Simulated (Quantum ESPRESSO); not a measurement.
# HgS (Fm-3m) in Quantum ESPRESSO: further runs

The runs below take HgS through band structure, with AM05, LDA.

All numbers are computed with Quantum ESPRESSO 7.5; they aren't measurements. Logs are shortened: lines on timing, memory, paths and dates and some standing lists are left out, and cuts for length are marked.

## Step 1: Starting point

The structure is cubic, space group Fm-3m (No. 225). The conventional cell has a = 5.582 Å, b = 5.582 Å, c = 5.582 Å, α = 90.00°, β = 90.00°, γ = 90.00°. Hg (site symmetry m-3m) has 6 S at 2.79 Å as nearest neighbours. S (site symmetry m-3m) is surrounded by 6 Hg at 2.79 Å.

Measurements of this composition are mostly on another form, of space group No. 152.

## Step 2: Band structure, AM05

pw.in

```
&CONTROL
  calculation = 'scf'
  prefix = 'pwscf'
  outdir = './tmp'
  pseudo_dir = './pseudo'
  tprnfor = .true.
  tstress = .true.
  disk_io = 'low'
/
&SYSTEM
  ibrav = 0
  nat = 2
  ntyp = 2
  ecutwfc = 66
  nbnd = 20
  input_dft = 'XC-000I-000I-120L-135L-000I-000I'
  occupations = 'smearing'
  smearing = 'fd'
  degauss = 0.00367493
/
&ELECTRONS
  conv_thr = 4d-10
  electron_maxstep = 120
  mixing_beta = 0.5
/
ATOMIC_SPECIES
Hg   200.5920 Hg.upf
S     32.0600 S.upf
CELL_PARAMETERS angstrom
   0.0000000000    2.7907650000    2.7907650000
   2.7907650000    0.0000000000    2.7907650000
   2.7907650000    2.7907650000    0.0000000000
ATOMIC_POSITIONS crystal
Hg     0.0000000000    0.0000000000    0.0000000000
S      0.5000000000    0.5000000000    0.5000000000
K_POINTS automatic
8 8 8 0 0 0
```

bands.in

```
&CONTROL
  calculation = 'bands'
  prefix = 'pwscf'
  outdir = './tmp'
  pseudo_dir = './pseudo'
  disk_io = 'low'
  verbosity = 'high'
/
&SYSTEM
  ibrav = 0
  nat = 2
  ntyp = 2
  ecutwfc = 66
  nbnd = 20
  input_dft = 'XC-000I-000I-120L-135L-000I-000I'
  occupations = 'smearing'
  smearing = 'fd'
  degauss = 0.00367493
/
&ELECTRONS
  conv_thr = 1d-08
  electron_maxstep = 120
  mixing_beta = 0.5
  diago_full_acc = .true.
/
ATOMIC_SPECIES
Hg   200.5920 Hg.upf
S     32.0600 S.upf
CELL_PARAMETERS angstrom
   0.0000000000    2.7907650000    2.7907650000
   2.7907650000    0.0000000000    2.7907650000
   2.7907650000    2.7907650000    0.0000000000
ATOMIC_POSITIONS crystal
Hg     0.0000000000    0.0000000000    0.0000000000
S      0.5000000000    0.5000000000    0.5000000000
K_POINTS crystal
60
 0.0000000000  0.0000000000  0.0000000000 1
 0.0625000000  0.0000000000  0.0625000000 1
 0.1250000000  0.0000000000  0.1250000000 1
 0.1875000000  0.0000000000  0.1875000000 1
 0.2500000000  0.0000000000  0.2500000000 1
 0.3125000000  0.0000000000  0.3125000000 1
 0.3750000000  0.0000000000  0.3750000000 1
 0.4375000000  0.0000000000  0.4375000000 1
 0.5000000000  0.0000000000  0.5000000000 1
 0.5000000000  0.0625000000  0.5625000000 1
 0.5000000000  0.1250000000  0.6250000000 1
 0.5000000000  0.1875000000  0.6875000000 1
 0.5000000000  0.2500000000  0.7500000000 1
 0.4375000000  0.3125000000  0.7500000000 1
 0.3750000000  0.3750000000  0.7500000000 1
 0.3375000000  0.3375000000  0.6750000000 1
 0.3000000000  0.3000000000  0.6000000000 1
 0.2625000000  0.2625000000  0.5250000000 1
 0.2250000000  0.2250000000  0.4500000000 1
 0.1875000000  0.1875000000  0.3750000000 1
 0.1500000000  0.1500000000  0.3000000000 1
 0.1125000000  0.1125000000  0.2250000000 1
 0.0750000000  0.0750000000  0.1500000000 1
 0.0375000000  0.0375000000  0.0750000000 1
 0.0000000000  0.0000000000  0.0000000000 1
 0.0625000000  0.0625000000  0.0625000000 1
 0.1250000000  0.1250000000  0.1250000000 1
 0.1875000000  0.1875000000  0.1875000000 1
 0.2500000000  0.2500000000  0.2500000000 1
 0.3125000000  0.3125000000  0.3125000000 1
 0.3750000000  0.3750000000  0.3750000000 1
 0.4375000000  0.4375000000  0.4375000000 1
 0.5000000000  0.5000000000  0.5000000000 1
 0.5250000000  0.4500000000  0.5250000000 1
 0.5500000000  0.4000000000  0.5500000000 1
 0.5750000000  0.3500000000  0.5750000000 1
 0.6000000000  0.3000000000  0.6000000000 1
 0.6250000000  0.2500000000  0.6250000000 1
 0.5833333333  0.2500000000  0.6666666667 1
 0.5416666667  0.2500000000  0.7083333333 1
 0.5000000000  0.2500000000  0.7500000000 1
 0.5000000000  0.2857142857  0.7142857143 1
 0.5000000000  0.3214285714  0.6785714286 1
 0.5000000000  0.3571428571  0.6428571429 1
 0.5000000000  0.3928571429  0.6071428571 1
 0.5000000000  0.4285714286  0.5714285714 1
 0.5000000000  0.4642857143  0.5357142857 1
 0.5000000000  0.5000000000  0.5000000000 1
 0.4821428571  0.4821428571  0.5357142857 1
 0.4642857143  0.4642857143  0.5714285714 1
 0.4464285714  0.4464285714  0.6071428571 1
 0.4285714286  0.4285714286  0.6428571429 1
 0.4107142857  0.4107142857  0.6785714286 1
 0.3928571429  0.3928571429  0.7142857143 1
 0.3750000000  0.3750000000  0.7500000000 1
 0.6250000000  0.2500000000  0.6250000000 1
 0.5937500000  0.1875000000  0.5937500000 1
 0.5625000000  0.1250000000  0.5625000000 1
 0.5312500000  0.0625000000  0.5312500000 1
 0.5000000000  0.0000000000  0.5000000000 1
```

Potentials or basis: PseudoDojo 0.4.1 SR PBE standard.

Launch:

```
$ OMP_NUM_THREADS=1 pw.x -in pw.in > pw.out
$ OMP_NUM_THREADS=1 pw.x -in bands.in > bands.out
```

pw.out:

```text
This program is part of the open-source Quantum ESPRESSO suite
     for quantum simulation of materials; please cite
         "P. Giannozzi et al., J. Phys.:Condens. Matter 21 395502 (2009);
         "P. Giannozzi et al., J. Phys.:Condens. Matter 29 465901 (2017);
         "P. Giannozzi et al., J. Chem. Phys. 152 154105 (2020);
     in publications or presentations arising from this work. More details at

     IMPORTANT: XC functional enforced from input :
     Exchange-correlation= XC-000I-000I-120L-135L-000I-000I
                           (   0   0 120 135   0   0   0)
     Any further DFT definition will be discarded
     Please, verify this is what you really want

     Message from routine setup:
     using ibrav=0 with symmetry is DISCOURAGED, use correct ibrav instead

     G-vector sticks info
     --------------------
     sticks:   dense  smooth     PW     G-vecs:    dense   smooth      PW
     Sum        1015    1015    301                21187    21187    3479

     Using Slab Decomposition

     bravais-lattice index     =            0
     lattice parameter (alat)  =       7.4583  a.u.
     unit-cell volume          =     293.3570 (a.u.)^3
     number of atoms/cell      =            2
     number of atomic types    =            2
     number of electrons       =        26.00
     number of Kohn-Sham states=           20
     kinetic-energy cutoff     =      66.0000  Ry
     charge density cutoff     =     264.0000  Ry
     scf convergence threshold =      4.0E-10
     mixing beta               =       0.5000
     number of iterations used =            8  plain     mixing
     Exchange-correlation= XC-000I-000I-120L-135L-000I-000I
                           (   0   0 120 135   0   0   0)

     celldm(1)=   7.458253  celldm(2)=   0.000000  celldm(3)=   0.000000
     celldm(4)=   0.000000  celldm(5)=   0.000000  celldm(6)=   0.000000

     crystal axes: (cart. coord. in units of alat)
               a(1) = (   0.000000   0.707107   0.707107 )
               a(2) = (   0.707107   0.000000   0.707107 )
               a(3) = (   0.707107   0.707107   0.000000 )

     reciprocal axes: (cart. coord. in units 2 pi/alat)
               b(1) = ( -0.707107  0.707107  0.707107 )
               b(2) = (  0.707107 -0.707107  0.707107 )
               b(3) = (  0.707107  0.707107 -0.707107 )

     PseudoPot. # 1 for Hg read from file:
     Hg.upf
     Pseudo is Norm-conserving + core correction, Zval = 20.0
     Generated using ONCVPSP code by D. R. Hamann
     Using radial grid of 1262 points,  7 beta functions with:
                l(1) =   0
                l(2) =   0
                l(3) =   1
                l(4) =   1
                l(5) =   2
                l(6) =   2
                l(7) =   3

     PseudoPot. # 2 for S  read from file:
     S.upf
     Pseudo is Norm-conserving + core correction, Zval =  6.0
     Generated using ONCVPSP code by D. R. Hamann
     Using radial grid of 1146 points,  6 beta functions with:
                l(1) =   0
                l(2) =   0
                l(3) =   1
                l(4) =   1
                l(5) =   2
                l(6) =   2

     atomic species   valence    mass     pseudopotential
     Hg               20.00   200.59200     Hg( 1.00)
     S                 6.00    32.06000     S ( 1.00)

     48 Sym. Ops., with inversion, found

   Cartesian axes

     site n.     atom                  positions (alat units)
         1        Hg     tau(   1) = (   0.0000000   0.0000000   0.0000000  )
         2        S      tau(   2) = (   0.7071068   0.7071068   0.7071068  )

     number of k points=    29  Fermi-Dirac smearing, width (Ry)=  0.0037
                       cart. coord. in units 2pi/alat
        k(    1) = (   0.0000000   0.0000000   0.0000000), wk =   0.0039062
        k(    2) = (   0.0883883   0.0883883  -0.0883883), wk =   0.0312500
        k(    3) = (   0.1767767   0.1767767  -0.1767767), wk =   0.0312500
        k(    4) = (   0.2651650   0.2651650  -0.2651650), wk =   0.0312500
        k(    5) = (  -0.3535534  -0.3535534   0.3535534), wk =   0.0156250
        k(    6) = (   0.1767767   0.0000000   0.0000000), wk =   0.0234375
[... 21 lines left out ...]
        k(   28) = (  -0.7071068   0.1767767  -0.0000000), wk =   0.0468750
        k(   29) = (  -0.7071068   0.3535534   0.0000000), wk =   0.0234375

     Dense  grid:    21187 G-vectors     FFT dimensions: (  40,  40,  40)

     WARNING: libxc functional with ID  120 depends
      on external parameters: check the user_guide of
      QE if you need to modify them or to check their
      default values.

     WARNING: libxc functional with ID  135 depends
      on external parameters: check the user_guide of
      QE if you need to modify them or to check their
      default values.

     Initial potential from superposition of free atoms

     starting charge      25.9999, renormalised to      26.0000
     Starting wfcs are   14 randomized atomic wfcs +    6 random wfcs

     Self-consistent Calculation

     iteration #  1     ecut=    66.00 Ry     beta= 0.50
     Davidson diagonalization with overlap
     ethr =  1.00E-02,  avg # of iterations =  6.4

     Threshold (ethr) on eigenvalues was too large:
     Diagonalizing with lowered threshold

     Davidson diagonalization with overlap
     ethr =  3.95E-04,  avg # of iterations =  2.7

     total energy              =    -354.58436343 Ry
     estimated scf accuracy    <       0.10363715 Ry
[... 57 lines left out ...]
     iteration # 10     ecut=    66.00 Ry     beta= 0.50
     Davidson diagonalization with overlap
     ethr =  2.38E-12,  avg # of iterations =  2.0

     End of self-consistent calculation

          k = 0.0000 0.0000 0.0000 (  2685 PWs)   bands (ev):

  -103.9570 -52.3349 -52.3349 -52.3349  -2.9451   4.0321   4.0321   4.0321
     4.0327   4.0327   8.9785   8.9785   8.9785   9.2710  19.7019  19.7019
    19.7019  20.9070  21.0964  21.0964

          k = 0.0884 0.0884-0.0884 (  2691 PWs)   bands (ev):
[... 19 lines left out ...]
  -103.9570 -52.3366 -52.3352 -52.3352  -1.8129   3.1178   3.4628   3.4628
     4.3579   4.3579   5.3578  10.3358  10.3358  13.3162  14.9058  15.7452
    15.7452  22.2448  22.2448  22.3549

          k = 0.1768 0.0000 0.0000 (  2689 PWs)   bands (ev):

  -103.9570 -52.3351 -52.3350 -52.3350  -2.7741   3.8139   3.9947   4.0574
     4.0680   4.0680   7.6443   8.8655   8.8655  11.3328  17.8272  18.6098
    19.0234  19.0234  22.4760  22.4760

          k = 0.2652 0.0884-0.0884 (  2658 PWs)   bands (ev):
[... 25 lines left out ...]
  -103.9570 -52.3360 -52.3353 -52.3351  -2.2441   3.5375   3.5913   3.8695
     4.2011   4.3020   6.0076   8.7635  10.1814  13.2069  15.2058  16.6728
    17.1679  20.5007  21.8783  22.4528

          k = 0.0000-0.1768 0.1768 (  2643 PWs)   bands (ev):

  -103.9570 -52.3354 -52.3351 -52.3350  -2.6103   3.7665   3.8151   3.9637
     4.1035   4.1830   6.8242   8.7344   9.7060  11.9761  16.9895  17.6460
    17.9771  19.9346  21.5289  21.9155

          k = 0.3536 0.0000 0.0000 (  2650 PWs)   bands (ev):

  -103.9570 -52.3357 -52.3353 -52.3353  -2.3898   3.5459   3.9050   4.1176
     4.1864   4.1864   7.0358   8.4950   8.4950  11.9918  16.2046  17.5999
    18.9513  18.9513  23.2753  24.3333

          k = 0.4419 0.0884-0.0884 (  2656 PWs)   bands (ev):
[... 13 lines left out ...]
  -103.9570 -52.3363 -52.3358 -52.3353  -1.8471   3.4893   3.6197   3.9334
     4.3526   4.4341   5.6721   7.7395   9.6085  12.3766  15.4755  17.1227
    17.5657  21.6010  21.6866  24.0973

          k = 0.0000-0.3536 0.3536 (  2650 PWs)   bands (ev):

  -103.9570 -52.3361 -52.3357 -52.3352  -1.9868   3.3955   3.5510   3.9249
     4.2649   4.4058   5.9577   7.8418  10.1736  13.4411  14.7921  16.5540
    17.0925  20.7679  22.9995  24.1560

          k = 0.5303-0.0000 0.0000 (  2658 PWs)   bands (ev):

  -103.9570 -52.3363 -52.3355 -52.3355  -2.0951   3.8163   4.0096   4.1785
     4.3645   4.3645   6.6676   7.9964   7.9964   9.6243  17.0269  18.1394
    19.8459  19.8459  23.9829  24.7122

          k =-0.0884-0.6187 0.6187 (  2658 PWs)   bands (ev):

  -103.9570 -52.3364 -52.3357 -52.3356  -1.9897   3.7993   4.0713   4.2706
     4.4348   4.6462   6.1509   7.2703   8.0938   9.7613  16.8497  18.5091
    19.7214  20.4466  23.5964  24.3123

          k = 0.0000-0.5303 0.5303 (  2624 PWs)   bands (ev):

  -103.9570 -52.3363 -52.3359 -52.3355  -1.8879   3.7455   3.8399   4.1545
     4.4095   4.6621   6.1417   6.5916   8.7336  10.9959  16.5366  18.1561
    18.5689  20.5323  22.3969  24.9146

          k =-0.7071 0.0000 0.0000 (  2650 PWs)   bands (ev):

  -103.9570 -52.3365 -52.3356 -52.3356  -2.0153   3.7799   4.2039   4.4640
     4.4640   5.0372   5.8657   7.7510   7.7510   8.5055  16.8439  19.1395
    20.6799  20.6799  23.9723  24.5195

          k = 0.3536 0.1768 0.0000 (  2653 PWs)   bands (ev):

  -103.9570 -52.3359 -52.3354 -52.3352  -2.2525   3.4993   3.8020   3.9038
     4.2064   4.3119   6.3274   8.3262   9.6115  12.5989  15.5498  17.1606
    17.7946  19.8693  22.8557  23.6621

          k =-0.2652-0.4419 0.6187 (  2658 PWs)   bands (ev):
[... 19 lines left out ...]
  -103.9570 -52.3362 -52.3359 -52.3355  -1.8814   3.6824   3.8640   4.0223
     4.4226   4.6349   5.9245   7.3513   8.0786  11.8193  16.3342  17.5118
    18.1320  21.3418  22.7435  24.2440

          k = 0.0000-0.3536 0.5303 (  2648 PWs)   bands (ev):

  -103.9570 -52.3362 -52.3359 -52.3354  -1.8649   3.5550   3.7709   3.9586
     4.3805   4.5299   5.9681   7.2543   8.7844  12.5439  15.5985  17.3831
    17.7179  21.5360  22.0420  24.8468

          k =-0.7071 0.1768-0.0000 (  2648 PWs)   bands (ev):

  -103.9570 -52.3364 -52.3357 -52.3356  -1.9426   3.8202   3.9521   4.2516
     4.4641   4.9192   6.2578   6.8502   7.5454  10.4905  16.9340  18.5500
    18.6043  21.3172  23.4899  23.9465

          k =-0.7071 0.3536 0.0000 (  2656 PWs)   bands (ev):

  -103.9570 -52.3361 -52.3361 -52.3356  -1.8652   3.6560   3.9701   3.9701
     4.4642   4.8530   6.5823   6.9736   6.9736  12.3428  16.4556  17.5164
    17.5164  22.5505  22.5505  23.9210

     the Fermi energy is    10.2255 ev

!    total energy              =    -354.62023481 Ry
     estimated scf accuracy    <          1.7E-11 Ry
     smearing contrib. (-TS)   =      -0.00065285 Ry
     internal energy E=F+TS    =    -354.61958196 Ry

     The total energy is F=E-TS. E is the sum of the following terms:
     one-electron contribution =    -173.09398385 Ry
     hartree contribution      =      93.55711030 Ry
     xc contribution           =     -60.76441093 Ry
     ewald contribution        =    -214.31829747 Ry

     convergence has been achieved in  10 iterations

     Forces acting on atoms (cartesian axes, Ry/au):

     atom    1 type  1   force =    -0.00000000    0.00000000   -0.00000000
     atom    2 type  2   force =    -0.00000000   -0.00000000    0.00000000

     Total force =     0.000000     Total SCF correction =     0.000000

     Computing stress (Cartesian axis) and pressure

          total   stress  (Ry/bohr**3)                   (kbar)     P=      -43.81
  -0.00029782   0.00000000   0.00000000          -43.81        0.00        0.00
   0.00000000  -0.00029782   0.00000000            0.00      -43.81        0.00
   0.00000000   0.00000000  -0.00029782            0.00        0.00      -43.81

=------------------------------------------------------------------------------=
   JOB DONE.
=------------------------------------------------------------------------------=
```

It took 49 s on 1 thread of Arm Neoverse V2, shared host; peak memory 0.1 GiB.

Results:

- Free energy: -4824.8541 eV
- Pressure: -4.4 GPa
- Band gap on the k mesh: none (metal or under the smearing width)

Levels at the corners of the path, in eV from the Fermi level:
```csv
point,band 9,band 10,band 11,band 12,band 13,band 14,band 15,band 16,band 17,band 18
Γ,-6.19,-6.19,-1.25,-1.25,-1.25,-0.95,9.48,9.48,9.48,10.68
X,-5.76,-5.19,-4.36,-2.47,-2.47,-1.72,6.62,8.91,10.45,10.45
W,-5.76,-5.37,-3.64,-3.25,-3.25,2.12,6.23,7.29,7.29,12.32
K,-5.82,-5.56,-4.08,-3.63,-1.49,0.77,6.31,7.93,8.34,10.31
Γ,-6.19,-6.19,-1.25,-1.25,-1.25,-0.95,9.48,9.48,9.48,10.68
L,-5.87,-5.87,-4.87,0.11,0.11,3.09,4.68,5.52,5.52,12.02
U,-5.82,-5.56,-4.08,-3.63,-1.49,0.77,6.31,7.93,8.34,10.31
W,-5.76,-5.37,-3.64,-3.25,-3.25,2.12,6.23,7.29,7.29,12.32
L,-5.87,-5.87,-4.87,0.11,0.11,3.09,4.68,5.52,5.52,12.02
K,-5.82,-5.56,-4.08,-3.63,-1.49,0.77,6.31,7.93,8.34,10.31
U,-5.82,-5.56,-4.08,-3.63,-1.49,0.77,6.31,7.93,8.34,10.31
X,-5.76,-5.19,-4.36,-2.47,-2.47,-1.72,6.62,8.91,10.45,10.45
```

Caveat: the potentials were made for another functional, which shifts forces and pressure; spin-orbit coupling is left out, which moves the levels of the heavy elements.

## Step 3: Band structure, LDA

pw.in

```
&CONTROL
  calculation = 'scf'
  prefix = 'pwscf'
  outdir = './tmp'
  pseudo_dir = './pseudo'
  tprnfor = .true.
  tstress = .true.
  disk_io = 'low'
/
&SYSTEM
  ibrav = 0
  nat = 2
  ntyp = 2
  ecutwfc = 45
  ecutrho = 360
  nbnd = 15
  occupations = 'smearing'
  smearing = 'fd'
  degauss = 0.00367493
/
&ELECTRONS
  conv_thr = 4d-10
  electron_maxstep = 120
  mixing_beta = 0.5
/
ATOMIC_SPECIES
Hg   200.5920 hg_lda_v1.uspp.F.UPF
S     32.0600 s_lda_v1.4.uspp.F.UPF
CELL_PARAMETERS angstrom
   0.0000000000    2.7907650000    2.7907650000
   2.7907650000    0.0000000000    2.7907650000
   2.7907650000    2.7907650000    0.0000000000
ATOMIC_POSITIONS angstrom
Hg     0.0000000000    0.0000000000    0.0000000000
S      2.7907650000    2.7907650000    2.7907650000
K_POINTS automatic
8 8 8 0 0 0
```

pp_density.in

```
&INPUTPP
  prefix = 'pwscf'
  outdir = './tmp'
  filplot = 'density.dat'
  plot_num = 0
/
&PLOT
  nfile = 1
  filepp(1) = 'density.dat'
  iflag = 3
  output_format = 6
  fileout = 'density.cube'
/
```

pp_potential.in

```
&INPUTPP
  prefix = 'pwscf'
  outdir = './tmp'
  filplot = 'potential.dat'
  plot_num = 11
/
&PLOT
  nfile = 1
  filepp(1) = 'potential.dat'
  iflag = 3
  output_format = 6
  fileout = 'potential.cube'
/
```

Changes to bands.in since step 2:

```diff
@@ -12,5 +12,5 @@
   ntyp = 2
-  ecutwfc = 66
-  nbnd = 20
-  input_dft = 'XC-000I-000I-120L-135L-000I-000I'
+  ecutwfc = 45
+  ecutrho = 360
+  nbnd = 15
   occupations = 'smearing'
@@ -26,4 +26,4 @@
 ATOMIC_SPECIES
-Hg   200.5920 Hg.upf
-S     32.0600 S.upf
+Hg   200.5920 hg_lda_v1.uspp.F.UPF
+S     32.0600 s_lda_v1.4.uspp.F.UPF
 CELL_PARAMETERS angstrom
@@ -32,5 +32,5 @@
    2.7907650000    2.7907650000    0.0000000000
-ATOMIC_POSITIONS crystal
+ATOMIC_POSITIONS angstrom
 Hg     0.0000000000    0.0000000000    0.0000000000
-S      0.5000000000    0.5000000000    0.5000000000
+S      2.7907650000    2.7907650000    2.7907650000
 K_POINTS crystal
```

Potentials or basis: GBRV 1.5 LDA.

Launch:

```
$ OMP_NUM_THREADS=1 pw.x -in pw.in > pw.out
$ OMP_NUM_THREADS=1 pp.x -in pp_density.in > pp_density.out
$ OMP_NUM_THREADS=1 pp.x -in pp_potential.in > pp_potential.out
$ OMP_NUM_THREADS=1 pw.x -in bands.in > bands.out
```

It took 29 s on 1 thread of Arm Neoverse V2, shared host; peak memory 0.15 GiB.

Results (log left out):

```yaml
Free_energy: -1790.6223 eV
Pressure: -7.0 GPa
Band_gap_on_the_k_mesh: none (metal or under the smearing width)
```

Levels at the corners of the path, in eV from the Fermi level:
```csv
point,band 5,band 6,band 7,band 8,band 9,band 10,band 11,band 12,band 13,band 14
Γ,-6.20,-6.20,-1.27,-1.27,-1.27,-1.13,9.48,9.48,9.48,10.50
X,-5.76,-5.19,-4.42,-2.51,-2.51,-1.89,6.59,8.73,10.27,10.27
W,-5.76,-5.38,-3.74,-3.29,-3.29,2.04,6.10,7.18,7.18,12.21
K,-5.82,-5.57,-4.16,-3.67,-1.51,0.66,6.21,7.79,8.22,10.21
Γ,-6.20,-6.20,-1.27,-1.27,-1.27,-1.13,9.48,9.48,9.48,10.50
L,-5.87,-5.87,-4.91,0.12,0.12,2.94,4.54,5.42,5.42,11.99
U,-5.82,-5.57,-4.16,-3.67,-1.51,0.66,6.21,7.79,8.22,10.21
W,-5.76,-5.38,-3.74,-3.29,-3.29,2.04,6.10,7.18,7.18,12.21
L,-5.87,-5.87,-4.91,0.12,0.12,2.94,4.54,5.42,5.42,11.99
K,-5.82,-5.57,-4.16,-3.67,-1.51,0.66,6.21,7.79,8.22,10.21
U,-5.82,-5.57,-4.16,-3.67,-1.51,0.66,6.21,7.79,8.22,10.21
X,-5.76,-5.19,-4.42,-2.51,-2.51,-1.89,6.59,8.73,10.27,10.27
```

Caveat: some levels on the path didn't converge; spin-orbit coupling is left out, which moves the levels of the heavy elements.
